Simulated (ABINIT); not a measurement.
# TePd (P6_3/mmc) in ABINIT: further runs

Aim: see how the results for TePd move with the level of theory and the settings. Levels: PBEsol, LDA. Tasks: single point.

All numbers are computed with ABINIT 10.8.3 (patched build); they aren't measurements. Logs are shortened: lines on timing, memory, paths and dates and some standing lists are left out, and cuts for length are marked. The log counts tension as positive stress, the text compression.

### Step 1. Starting point

Symmetry: P6_3/mmc, No. 194, hexagonal system. Conventional cell: a = 4.152 Å, b = 4.152 Å, c = 5.672 Å, α = 90.00°, β = 90.00°, γ = 120.00°. Te (site symmetry -6m2) is surrounded by 6 Pd at 2.79 Å. Pd (site symmetry -3m) has 6 Te at 2.79 Å and 2 Pd at 2.84 Å as nearest neighbours.

### Step 2. Single point, PBEsol

Contents of run.abi:

```
pp_dirpath "./"
pseudos "Te.upf, Pd.upf"

acell 3*1.0
rprim
     7.8463318421     0.0000000000     0.0000000000
    -3.9231659210     6.7951227018     0.0000000000
     0.0000000000     0.0000000000    10.7183376063
ntypat 2
znucl 52 46
natom 4
typat 1 1 2 2
xcart
     2.0760500002     1.1986080262     4.2539250000
    -0.0000000002     2.3972160529     1.4179750000
     0.0000000000     0.0000000000     2.8359500000
     0.0000000000     0.0000000000     0.0000000000 Angstrom

ecut 1006.821291 eV

kptopt 1
ngkpt 5 5 4
nshiftk 1
shiftk 0.0 0.0 0.0

ixc -116133

nband 41
occopt 3
tsmear 0.05 eV

nstep 100
tolvrs 1.0e-10

iomode 3
prtwf 0
prteig 0
prtebands 0
enunit 2
prtvol 2
prtden 1
prtvha 1
prtvclmb 1
prtpot 1
prtelf 1
```

Potentials or basis: PseudoDojo NC SR PBEsol v0.4.1 standard.

Run with:

```sh
$ mpirun --bind-to none -np 4 abinit run.abi > log 2>&1
```

run.abo:

```text
.Version 10.8.3 of ABINIT
 Symmetries : space group P6_3/m m c (#194); Bravais hP (primitive hexag.)
================================================================================
 Values of the parameters that define the memory need of the present run
     intxc =       0    ionmov =       0      iscf =       7    lmnmax =       6
     lnmax =       6     mgfft =      60  mpssoang =       3    mqgrid =    3001
     natom =       4  nloc_mem =       1    nspden =       1   nspinor =       1
    nsppol =       1      nsym =      24    n1xccc =    2501    ntypat =       2
    occopt =       3   xclevel =       2
       mpw =        6167          nfft =      121500          nkpt =          15
================================================================================
================================================================================

--------------------------------------------------------------------------------
------------- Echo of variables that govern the present computation ------------
--------------------------------------------------------------------------------
 -outvars: echo values of preprocessed input variables --------
            acell      1.0000000000E+00  1.0000000000E+00  1.0000000000E+00 Bohr
              amu      1.27600000E+02  1.06420000E+02
             ecut      3.70000000E+01 Hartree
           enunit           2
              ixc     -116133
         kptrlatt        5    0    0      0    5    0      0    0    4
          kptrlen      3.92316592E+01
            natom           4
            nband          41
            ngfft          45      45      60
             nkpt          15
            nstep         100
             nsym          24
           ntypat           2
           occopt           3
        prtebands           0
           prteig           0
           prtelf           1
           prtpot           1
         prtvclmb           1
           prtvha           1
           prtvol           2
            prtwf           0
            rprim      7.8463318421E+00  0.0000000000E+00  0.0000000000E+00
                      -3.9231659210E+00  6.7951227018E+00  0.0000000000E+00
                       0.0000000000E+00  0.0000000000E+00  1.0718337606E+01
          spgroup         194
           tolvrs      1.00000000E-10
           tsmear      1.83746611E-03 Hartree
            typat      1  1  2  2
           xangst      2.0760499993E+00  1.1986080268E+00  4.2539249990E+00
                       7.0314944260E-10  2.3972160523E+00  1.4179750010E+00
                       6.8550978253E-10  1.2286335430E-09  2.8359500000E+00
                       6.8550978253E-10  1.2286335430E-09  1.9146555663E-09
            xcart      3.9231659224E+00  2.2650409029E+00  8.0387532083E+00
                       1.3287598721E-09  4.5300818035E+00  2.6795844052E+00
                       1.2954257456E-09  2.3217809054E-09  5.3591688068E+00
                       1.2954257456E-09  2.3217809054E-09  3.6181746457E-09
             xred      6.6666666700E-01  3.3333333368E-01  7.5000000034E-01
                       3.3333333367E-01  6.6666666701E-01  2.5000000034E-01
                       3.3594125629E-10  3.4168344080E-10  5.0000000034E-01
                       3.3594125629E-10  3.4168344080E-10  3.3756863971E-10
            znucl       52.00000   46.00000

================================================================================

 chkinp: Checking input parameters for consistency.

================================================================================
== DATASET  1 ==================================================================

--- !DatasetInfo
iteration_state: {dtset: 1, }
dimensions: {natom: 4, nkpt: 15, mband: 41, nsppol: 1, nspinor: 1, nspden: 1, mpw: 6167, }
[... 247 lines left out ...]
 frms,max,avg= 2.4467110E-24 4.5175395E-24   0.000E+00  0.000E+00  0.000E+00 e/A
 length scales=  1.000000000000  1.000000000000  1.000000000000 bohr
              =  0.529177210544  0.529177210544  0.529177210544 angstroms
 Fermi (or HOMO) energy (hartree) =   0.33284   Average Vxc (hartree)=  -0.44050
 Eigenvalues (hartree) for nkpt=  15  k points:
 kpt#   1, nband= 41, wtk=  0.01000, kpt=  0.0000  0.0000  0.0000 (reduced coord)
  -2.77645   -2.77600   -1.52105   -1.51973   -1.51973   -1.51915   -1.51915   -1.51508
  -1.04608   -1.04608   -1.04591   -1.04590   -1.04587   -1.04587   -1.04580   -1.04580
  -1.04565   -1.04565   -0.16461   -0.07711    0.09138    0.13164    0.13164    0.16673
   0.19706    0.19706    0.21351    0.21351    0.25258    0.25258    0.29179    0.29179
   0.32239    0.34973    0.39773    0.39773    0.41648    0.45275    0.52360    0.52360
   0.63409
      occupation numbers for kpt#   1
   2.00000    2.00000    2.00000    2.00000    2.00000    2.00000    2.00000    2.00000
   2.00000    2.00000    2.00000    2.00000    2.00000    2.00000    2.00000    2.00000
   2.00000    2.00000    2.00000    2.00000    2.00000    2.00000    2.00000    2.00000
   2.00000    2.00000    2.00000    2.00000    2.00000    2.00000    2.00000    2.00000
   1.99323    0.00020    0.00000    0.00000    0.00000    0.00000    0.00000    0.00000
   0.00000
 kpt#   2, nband= 41, wtk=  0.06000, kpt=  0.2000  0.0000  0.0000 (reduced coord)
  -2.77645   -2.77600   -1.52105   -1.51975   -1.51973   -1.51917   -1.51916   -1.51508
  -1.04607   -1.04603   -1.04595   -1.04591   -1.04583   -1.04580   -1.04579   -1.04578
[... 178 lines left out ...]
   0.00000
 kpt#  15, nband= 41, wtk=  0.06000, kpt=  0.4000  0.2000  0.5000 (reduced coord)
  -2.77622   -2.77622   -1.51950   -1.51950   -1.51947   -1.51947   -1.51807   -1.51807
  -1.04601   -1.04601   -1.04590   -1.04590   -1.04581   -1.04581   -1.04575   -1.04575
  -1.04570   -1.04570   -0.10130   -0.10130    0.11101    0.11101    0.15296    0.15296
   0.17705    0.17705    0.21937    0.21937    0.22800    0.22800    0.23982    0.23982
   0.27264    0.27264    0.39635    0.39635    0.49083    0.49083    0.56877    0.56877
   0.61402
      occupation numbers for kpt#  15
   2.00000    2.00000    2.00000    2.00000    2.00000    2.00000    2.00000    2.00000
   2.00000    2.00000    2.00000    2.00000    2.00000    2.00000    2.00000    2.00000
   2.00000    2.00000    2.00000    2.00000    2.00000    2.00000    2.00000    2.00000
   2.00000    2.00000    2.00000    2.00000    2.00000    2.00000    2.00000    2.00000
   2.00000    2.00000    0.00000    0.00000    0.00000    0.00000    0.00000    0.00000
   0.00000
 Fermi (or HOMO) energy (eV) =   9.05698   Average Vxc (eV)= -11.98661
 Eigenvalues (   eV  ) for nkpt=  15  k points:
 kpt#   1, nband= 41, wtk=  0.01000, kpt=  0.0000  0.0000  0.0000 (reduced coord)
 -75.55110  -75.53871  -41.38993  -41.35389  -41.35389  -41.33818  -41.33818  -41.22733
 -28.46524  -28.46524  -28.46073  -28.46038  -28.45957  -28.45957  -28.45759  -28.45759
 -28.45363  -28.45363   -4.47936   -2.09830    2.48657    3.58208    3.58208    4.53701
   5.36223    5.36223    5.80984    5.80984    6.87308    6.87308    7.94013    7.94013
   8.77271    9.51652   10.82281   10.82281   11.33304   12.31989   14.24779   14.24779
  17.25459
 kpt#   2, nband= 41, wtk=  0.06000, kpt=  0.2000  0.0000  0.0000 (reduced coord)
 -75.55107  -75.53871  -41.38985  -41.35458  -41.35402  -41.33872  -41.33842  -41.22733
 -28.46489  -28.46381  -28.46177  -28.46071  -28.45860  -28.45766  -28.45730  -28.45702
 -28.45550  -28.45385   -4.12523   -2.22322    2.97663    3.69793    3.89283    4.26715
   4.87531    5.19104    5.35755    5.94599    6.71871    6.81067    6.87320    7.52191
   8.50449    9.21215    9.93769   10.77116   12.64842   13.94534   14.74119   14.96617
  15.56906
 kpt#   3, nband= 41, wtk=  0.06000, kpt=  0.4000  0.0000  0.0000 (reduced coord)
 -75.55105  -75.53865  -41.38967  -41.35571  -41.35423  -41.33961  -41.33874  -41.22738
 -28.46430  -28.46343  -28.46317  -28.46021  -28.45692  -28.45659  -28.45655  -28.45620
[... 73 lines left out ...]
  17.76596
 kpt#  14, nband= 41, wtk=  0.06000, kpt=  0.2000  0.2000  0.5000 (reduced coord)
 -75.54485  -75.54485  -41.34732  -41.34732  -41.34658  -41.34658  -41.30891  -41.30891
 -28.46356  -28.46356  -28.46062  -28.46062  -28.45859  -28.45859  -28.45606  -28.45606
 -28.45535  -28.45535   -2.98973   -2.98973    3.10948    3.10948    4.28445    4.28445
   5.16626    5.16626    5.85013    5.85013    6.15422    6.15422    7.12029    7.12029
   7.64455    7.64455   10.01844   10.01844   13.64356   13.64356   15.17013   15.17013
  16.39308
 kpt#  15, nband= 41, wtk=  0.06000, kpt=  0.4000  0.2000  0.5000 (reduced coord)
 -75.54484  -75.54484  -41.34767  -41.34767  -41.34689  -41.34689  -41.30888  -41.30888
 -28.46346  -28.46346  -28.46042  -28.46042  -28.45806  -28.45806  -28.45639  -28.45639
 -28.45501  -28.45501   -2.75642   -2.75642    3.02063    3.02063    4.16228    4.16228
   4.81771    4.81771    5.96936    5.96936    6.20423    6.20423    6.52572    6.52572
   7.41878    7.41878   10.78524   10.78524   13.35605   13.35605   15.47695   15.47695
  16.70836
 Total charge density [el/Bohr^3]
)     Maximum=    1.8651E+00  at reduced coord.    0.9556    0.9111    0.4667
)Next maximum=    1.8651E+00  at reduced coord.    0.9111    0.9556    0.9667
)     Minimum=    9.6331E-05  at reduced coord.    0.3333    0.6667    0.2500
)Next minimum=    9.6331E-05  at reduced coord.    0.6667    0.3333    0.7500
   Integrated=    6.8000E+01

--- !EnergyTerms
iteration_state     : {dtset: 1, }
comment             : Components of total free energy in Hartree
kinetic             :  2.05238925301094E+02
hartree             :  1.13932566640034E+02
xc                  : -8.98549628613299E+01
Ewald energy        : -3.10573159687883E+02
psp_core            :  1.49928409757341E+01
local_psp           : -3.55604241612094E+02
non_local_psp       : -5.72662309659678E+01
internal            : -4.79134262210413E+02
'-kT*entropy'       : -6.05189369898276E-04
total_energy        : -4.79134867399783E+02
total_energy_eV     : -1.30379239407324E+04
band_energy         : -4.48532702965248E+01
...

 Cartesian components of stress tensor (hartree/bohr^3)
  sigma(1 1)=  2.41272226E-05  sigma(3 2)=  0.00000000E+00
  sigma(2 2)=  2.41272225E-05  sigma(3 1)=  0.00000000E+00
  sigma(3 3)=  5.73453469E-05  sigma(2 1)= -1.93232447E-13

-Cartesian components of stress tensor (GPa)         [Pressure= -1.0356E+00 GPa]
- sigma(1 1)=  7.09847397E-01  sigma(3 2)=  0.00000000E+00
- sigma(2 2)=  7.09847392E-01  sigma(3 1)=  0.00000000E+00
- sigma(3 3)=  1.68715836E+00  sigma(2 1)= -5.68509487E-09

== END DATASET(S) ==============================================================
================================================================================

 -outvars: echo values of variables after computation  --------
            acell      1.0000000000E+00  1.0000000000E+00  1.0000000000E+00 Bohr
           etotal     -4.7913486740E+02
            fcart      5.2711294220E-26 -3.0432879908E-26 -0.0000000000E+00
                       8.7852157033E-26 -5.0721466513E-26 -0.0000000000E+00
                      -7.0281725627E-26  4.0577173210E-26 -0.0000000000E+00
                      -7.0281725627E-26  4.0577173210E-26 -0.0000000000E+00
            rprim      7.8463318421E+00  0.0000000000E+00  0.0000000000E+00
                      -3.9231659210E+00  6.7951227018E+00  0.0000000000E+00
                       0.0000000000E+00  0.0000000000E+00  1.0718337606E+01
           strten      2.4127222614E-05  2.4127222470E-05  5.7345346916E-05
                       0.0000000000E+00  0.0000000000E+00 -1.9323244723E-13
           xangst      2.0760499993E+00  1.1986080268E+00  4.2539249990E+00
                       7.0314944260E-10  2.3972160523E+00  1.4179750010E+00
                       6.8550978253E-10  1.2286335430E-09  2.8359500000E+00
                       6.8550978253E-10  1.2286335430E-09  1.9146555663E-09
             xred      6.6666666700E-01  3.3333333368E-01  7.5000000034E-01
                       3.3333333367E-01  6.6666666701E-01  2.5000000034E-01
                       3.3594125629E-10  3.4168344080E-10  5.0000000034E-01
                       3.3594125629E-10  3.4168344080E-10  3.3756863971E-10
 Calculation completed.
```

Run time: 46 s. Hardware: 4 MPI ranks of Arm Neoverse V1, shared host; peak memory 0.4 GiB.

Results:

```
Free energy                                           : -13037.9239 eV
Pressure                                              : -1.0 GPa
Band gap on the k mesh                                : none (metal or under the smearing width)
Valence electrons inside the program's atomic spheres : Te 11.91; Pd 15.30
```

[end of part 1 of 2]
